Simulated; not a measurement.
Put TeO2 in R-3m (No. 166): Te on 3b; O on 6c.

These are results of an electronic-structure code, DFT PBE, scalar-relativistic, plane waves, PAW, not measurements. Cutoff 420 eV, Γ-centred mesh, Gaussian smearing, no spin polarisation.

The zero of energy is the elements' standard structures at the same level (O₂ as a molecule); no fitted shifts are applied.

Problem. Predict the relaxed structure.

Solution.

Space group R-3m:H (No. 166). a = 4.198 Å, b = 4.198 Å, c = 8.378 Å, α = 90.00°, β = 90.00°, γ = 120.00°
```json
{"atom": "Te", "site": "3b", "symmetry": "-3m", "x": "0.3333", "y": "0.6667", "z": "0.1667"}
{"atom": "O", "site": "6c", "symmetry": "3m", "x": "0.3333", "y": "0.6667", "z": "0.7522"}
```

Te has 6 O at 2.52 Å; around O lie 1 O at 1.43 Å and 3 Te at 2.52 Å. Another local minimum with the same sites may exist.

Problem. And its energy and gap?

Solution. The energy over the elements is +0.13 eV/atom and the gap on the 12×12×12 mesh of the 3-atom cell is 0 eV (a metal). A positive value: parting into the elements would lower its energy.

The last run used Gaussian smearing of 0.10 eV. Spin–orbit coupling, which can matter for Te, is left out. The reference form of Te is held partly by dispersion forces, which this level lacks. A structure relaxed within its symmetry needn't be a true minimum. Another cell of TeO2 relaxed alike, in P2_12_12_1 (a cell as deposited in COD), lies 1.11 eV/atom lower, so this cell isn't the stable form at this level.

Wall time of the runs, where recorded: PBE single point (3 atoms), 1.3 s; PBE cell relaxation (3 runs, 3 to 12 atoms), 14 s to 2.4 min each. They ran on one thread of Intel Xeon 6975P-C (Granite Rapids). The times give a sense of scale, and aren't a controlled comparison. The hosts were shared, so the times are rough. The program was a development build.
